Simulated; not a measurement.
## Structures of SiO2: which is lowest?

Plane-wave DFT with scalar-relativistic PAW potentials, cutoff 420 eV, Γ-centred meshes chosen by cell and gap, Gaussian smearing with energies taken to zero width. Every cell was relaxed (cell and atoms) in a run of its own, within the symmetry of its start. Functional: PBE.

Relaxed structures (starts from databases or built by putting these elements on another compound's sites):
A. P4_12_12, 12 atoms in the computed cell, a = 5.083 Å, c = 7.099 Å; sites (symmetry × multiplicity) Si ..2 × 4, O 1 × 8; start: database
B. Cc, 12 atoms in the computed cell, a = 5.102 Å, b = 8.791 Å, c = 8.422 Å, β = 91.3°; sites (symmetry × multiplicity) Si 1 × 4 + 1 × 4, O 1 × 4 + 1 × 4 + 1 × 4 + 1 × 4; start: database
C. P6_3/mmc, 12 atoms in the computed cell, a = 5.276 Å, c = 8.612 Å; sites (symmetry × multiplicity) Si 3m. × 4, O -6m2 × 2 + .2/m. × 6; start: database
D. P6_222, 9 atoms in the computed cell, a = 5.105 Å, c = 5.585 Å; sites (symmetry × multiplicity) Si 222 × 3, O ..2 × 6; start: database
E. P6_322, 12 atoms in the computed cell, a = 5.099 Å, c = 8.629 Å; sites (symmetry × multiplicity) Si 3.. × 4, O .2. × 6 + 3.2 × 2; start: database
F. I-42d, 6 atoms in the computed cell, a = 5.026 Å, c = 7.372 Å; sites (symmetry × multiplicity) Si -4.. × 4, O .2. × 8; start: database
G. P3_221, 9 atoms in the computed cell, a = 5.020 Å, c = 5.509 Å; sites (symmetry × multiplicity) Si .2. × 3, O 1 × 6; start: database

**Question.** Rank them by energy. Could pressure change the order?

**Answer.**
| structure | group | E − E(lowest) (meV/atom) | V (Å³/atom) | gap on mesh (eV) |
| --- | --- | --- | --- | --- |
| F | I-42d | 0.0 | 15.52 | 5.74 |
| A | P4_12_12 | 3.1 | 15.29 | 5.51 |
| B | Cc | 3.4 | 15.73 | 5.55 |
| E | P6_322 | 5.7 | 16.19 | 5.46 |
| G | P3_221 | 10.2 | 13.36 | 5.68 |
| D | P6_222 | 13.5 | 14.01 | 5.55 |
| C | P6_3/mmc | 15.2 | 17.30 | 5.37 |

F is lowest, 3 meV/atom under A. G is denser by 2.16 Å³/atom, so pressure favours it: ΔE/ΔV, with ΔE in eV and 1 eV/Å³ = 160.2 GPa, gives about 0.8 GPa for equal enthalpy if both cells were rigid, a rough figure since the two compress differently. Other structures may lie lower than all of these, and vibrations aren't counted.

Run times: 7 timed runs behind this (PBE cell relaxation; inputs of 6 to 12 atoms) took 15 s to 1.9 min of wall time each (median 28 s), on 2 to 4 threads of various Arm Neoverse and Intel Xeon processors (where recorded). Launch command of the longest: `dft run input.yaml --threads 4 --pin off --max-ram 10240MiB --backend cpu --events-out ev --progress --plain --runs-dir out`. Some hosts were shared, so the times are rough. The program was a development build.
